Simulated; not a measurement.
Runs of the program on CaSi3Ir. It takes space group I4mm (No. 107, tetragonal). The conventional cell has a = 4.189 Å, b = 4.189 Å, c = 9.887 Å, α = 90.00°, β = 90.00°, γ = 90.00°. Ir (site symmetry 4mm) has 5 Si at 2.35 to 2.37 Å as nearest neighbours. Ca (site symmetry 4mm) has 12 Si at 3.10 to 3.31 Å and 5 Ir at 3.30 to 3.49 Å as nearest neighbours. Around Si (site symmetry 2mm) lie 2 Ir at 2.37 Å and 2 Si at 2.57 Å. Around Si (site symmetry 4mm) lie 1 Ir at 2.35 Å and 4 Si at 2.57 Å. The cell is a database's computed one.

```csv
level,spin,gap on the mesh (eV),pressure (GPa),largest force (eV/Å)
PBEsol,"SOC, no magnetisation",none,(a),0.22
RPBE,off,none,(b),0.13
BLYP,off,none,7.0,0.21
PBEsol,off,none,-1.8,0.20
revPBE,off,none,(c),0.12
```

Alike in all rows: task band structure; potentials or basis built-in PAW; cell as given; k mesh 7 × 7 × 7; cutoff (eV) 420; smearing fermi-dirac 0.05 eV.

Task: Fill in the values left out.

Result: (a) -1.9; (b) 3.9; (c) 3.4.

Caveats: the PAW data sets come from PBE, with cores solved anew for the run's functional, which leaves a small shift of forces and pressure; spin-orbit coupling is left out, which moves the levels of the heavy elements (some runs).

A k mesh can miss the band edges, and rows without SOC leave out spin-orbit coupling on Ir.

A gap of «none» marks a metal or a gap under the smearing width.

Runs at the PBE level aren't shown here.

Wall-clock times with 5 atoms in the input: PBEsol band structure, 22 s; RPBE band structure, 22 s; BLYP band structure, 23 s; revPBE band structure, 33 s; PBEsol band structure with spin-orbit coupling, 2.8 min. They ran on 2 threads of Arm Neoverse V1. The times give a sense of scale, and aren't a controlled comparison. The hosts were shared with other jobs. The program was a development build.
